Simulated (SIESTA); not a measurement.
**HfS2: band structure with LDA-PZ**

**Experimental background.**

“Stress-Tuned Optical Transitions in Layered 1T-MX2 (M= Hf, Zr, Sn; X= S, Se) Crystals”, 2022, arxiv:2210.12074 quotes, for a bulk crystal of HfS2: band gap 1.96 eV (indirect).

The system is HfS2.

```xyz
3
Lattice="3.6397 0.0000 0.0000 -1.8198 3.1520 0.0000 0.0000 0.0000 6.0556" Properties=species:S:1:pos:R:3 pbc="T T T"
Hf    0.0000    0.0000    0.0000
S     0.0000    2.1014    1.4294
S     1.8198    1.0507    4.6262
```

The cell is a database's computed one.

```
Program             : SIESTA 5.4.2
Task                : band structure
Functional          : LDA-PZ
Potentials or basis : PseudoDojo 0.4 standard (LDA files)
Basis               : DZP (energy shift 0.002 Ry)
Grid cutoff         : 800 Ry
Energy shift        : 0.002 Ry
k mesh              : 8 × 8 × 5
Occupations         : fermi-dirac, width 0.05 eV
Spin                : no spin polarisation
```

| Item | Value |
| --- | --- |
| Pressure | -3.8 GPa |
| Largest force | 0.024 eV/Å |
| Band gap on the k mesh | 0.92 eV, indirect (least direct gap 1.66 eV) |
| Band gap along the path | 0.90 eV, indirect (least direct gap 1.69 eV) |

Forces in eV/Å, atoms in the order of the input:
```
Hf   0.000  0.000  0.000
S    0.000  0.000 -0.024
S    0.000  0.000  0.024
```

Stress tensor (GPa, compression positive):
```
-4.56  0.00  0.00
 0.00 -4.56  0.00
 0.00  0.00 -2.35
```

Levels at the corners of the path, in eV from the valence-band top:
```tsv
point	band 10	band 11	band 12	band 13	band 14	band 15
Γ	-0.05	-0.01	-0.01	1.68	1.68	2.41
M	-2.56	-1.81	-1.27	1.05	3.68	3.77
K	-2.14	-2.14	-1.70	2.32	3.49	3.49
Γ	-0.05	-0.01	-0.01	1.68	1.68	2.41
A	-1.66	-0.10	-0.10	1.65	1.65	2.70
L	-2.43	-1.10	-0.93	0.90	3.67	3.81
H	-2.13	-1.87	-1.87	2.48	3.20	3.20
A	-1.66	-0.10	-0.10	1.65	1.65	2.70
L	-2.43	-1.10	-0.93	0.90	3.67	3.81
M	-2.56	-1.81	-1.27	1.05	3.68	3.77
K	-2.14	-2.14	-1.70	2.32	3.49	3.49
H	-2.13	-1.87	-1.87	2.48	3.20	3.20
```

Run time: 49 s on 1 thread of Arm Neoverse V1, with other jobs on the host, peak memory 0.35 GiB.

Against the measured gap of HfS2, 1.96 eV (indirect; quoted in “Stress-Tuned Optical Transitions in Layered 1T-MX2 (M= Hf, Zr, Sn; X= S, Se) Crystals”, 2022, arxiv:2210.12074), the calculated 0.90 eV is off by -1.06 eV. So large a miss can be the level of theory's own, or it may mean another phase, state or a wrong row. Spin-orbit coupling on Hf is left out. The value is that of LDA-PZ in an atomic basis (PseudoDojo 0.4 standard (LDA files), DZP (energy shift 0.002 Ry)), whose error adds to the functional's,, without temperature or zero-point motion. Semilocal functionals fall short of measured gaps as a rule. The cell is a database's relaxed one, not the measured one, which moves gaps too.

Caveat: semicore shells carry a single zeta, which can move pressures by several GPa and volumes by a few percent; spin-orbit coupling is left out, which moves the levels of the heavy elements; the basis of atomic orbitals isn't converged, which shifts pressures, moduli and gaps.
